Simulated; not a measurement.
AlGaP2 (P-4m2) from a database structure, relaxed with r2SCAN. Space group P-4m2 (No. 115), tetragonal; a = 3.868 Å, c = 5.459 Å in the conventional setting, 20.42 Å³ an atom. Al is surrounded by 4 P at 2.37 Å; Ga is surrounded by 4 P at 2.37 Å; P is surrounded by 2 Al at 2.37 Å and 2 Ga at 2.37 Å.

The axes x, y and z are those of this cell:
```yaml
crystal:
  lattice:
    - [3.86789, 0.00000, 0.00000]
    - [0.00000, 3.86789, 0.00000]
    - [0.00000, 0.00000, 5.45871]
  atoms:
    - { symbol: Al, position: [0.50000, 0.50000, 0.50000] }
    - { symbol: Ga, position: [0.00000, 0.00000, 0.00000] }
    - { symbol: P, position: [0.00000, 0.50000, 0.25019] }
    - { symbol: P, position: [0.50000, 0.00000, 0.74981] }
```

Unstrained: With PBE the valence top lies at Γ and the conduction bottom at Γ–M (0.93 of the way from Γ), 1.604 eV higher; the smallest vertical gap, at Γ–Z (0.10 of the way from Γ), is 1.681 eV. r2SCAN gives an indirect gap of 1.887 eV, from Γ to Γ–M (0.93 of the way from Γ); the least direct gap is 1.978 eV at Γ. HSE06 gives an indirect gap of 2.291 eV, from Γ to Γ–M (0.93 of the way from Γ); the least direct gap is 2.354 eV at Γ. Meshes: PBE 6×6×6, r2SCAN 6×6×6, HSE06 4×4×4. Strains are changes of length per length. After each strain the atoms were relaxed again with r2SCAN within the symmetry that the strain leaves, so tilts or polar shifts that break it weren't tested; points keep the names that they have in the unstrained zone. The values are computed, spin-unpolarised, and not measurements.

**Question.** Apply uniaxial -5.29 % along z, other directions held. How far does the gap move, against the unstrained cell?

**Answer.** PBE: the gap goes from 1.604 to 1.214 eV (-0.390 eV); the edges go from Γ → Γ–M (0.93) to Γ → Γ–Z (0.24); with r2SCAN the top three valence levels at Γ, grouped 2+1 from the top over 37 meV, become 1+2 over 206 meV. r2SCAN: the gap goes from 1.887 to 1.483 eV (-0.404 eV); the edges go from Γ → Γ–M (0.93) to Γ → Γ–Z (0.24). HSE06: the gap goes from 2.291 to 1.867 eV (-0.424 eV); the edges go from Γ → Γ–M (0.93) to Γ → Γ–Z (0.24). The r2SCAN energy rises by 25.6 meV an atom.

**Question.** Estimate what uniaxial -2.8 % along x, other directions held does to the gap.

**Answer.** PBE: the gap goes from 1.604 to 1.364 eV (-0.240 eV); with r2SCAN the top three valence levels at Γ, grouped 2+1 from the top over 37 meV, become 1+1+1 over 259 meV. r2SCAN: the gap goes from 1.887 to 1.641 eV (-0.246 eV). HSE06: the gap goes from 2.291 to 2.031 eV (-0.260 eV); the edges go from Γ → Γ–M (0.93) to Γ → M. The r2SCAN energy rises by 9.0 meV an atom.

**Question.** Estimate what epitaxial +3.37 % in the xy plane, free normal strain -3.19 % does to the gap.

**Answer.** PBE: the gap goes from 1.604 to 1.232 eV (-0.372 eV); the edges go from Γ → Γ–M (0.93) to Γ → Γ–Z (0.24); with r2SCAN the top three valence levels at Γ, grouped 2+1 from the top over 37 meV, become 1+2 over 263 meV. r2SCAN: the gap goes from 1.887 to 1.494 eV (-0.393 eV); the edges go from Γ → Γ–M (0.93) to Γ → Γ–Z (0.24). HSE06: the gap goes from 2.291 to 1.896 eV (-0.395 eV); the edges go from Γ → Γ–M (0.93) to Γ → Γ–Z (0.24). The r2SCAN energy rises by 19.5 meV an atom.

**Question.** Estimate what biaxial -2.83 % in x and y, z held does to the gap.

**Answer.** PBE: the gap goes from 1.604 to 1.372 eV (-0.232 eV); with r2SCAN the top three valence levels at Γ, grouped 2+1 from the top over 37 meV, become 2+1 over 208 meV. r2SCAN: the gap goes from 1.887 to 1.654 eV (-0.233 eV). HSE06: the gap goes from 2.291 to 2.055 eV (-0.236 eV). The r2SCAN energy rises by 22.3 meV an atom.

Where an edge lies off the special points, it is a point of the mesh or the k point where a search put PBE's edge or least direct gap, reused for the other functionals, whose own edges may lie a little apart.

The meshes of the hybrids are coarse, so their gaps aren't converged to the digits shown.

The splittings at Γ are without spin-orbit coupling, which regroups them where it is of like size or larger.

Wall-clock times with 4 atoms in the input: PBE single point (5 runs), 1.5 to 2.5 s each; r2SCAN single point (5 runs), 3.1 to 4.5 s each; HSE06 single point (5 runs), 25 to 32 s each. They ran on 4 threads of Intel Xeon Platinum 8488C (Sapphire Rapids). Launch command: `dft run input.yaml --threads 4 --pin off --max-ram 4608MiB --backend cpu --events-out ev --progress --plain --runs-dir out`. Each time covers all that its run computed. The hosts were shared, so the times are rough. The program was a development build.
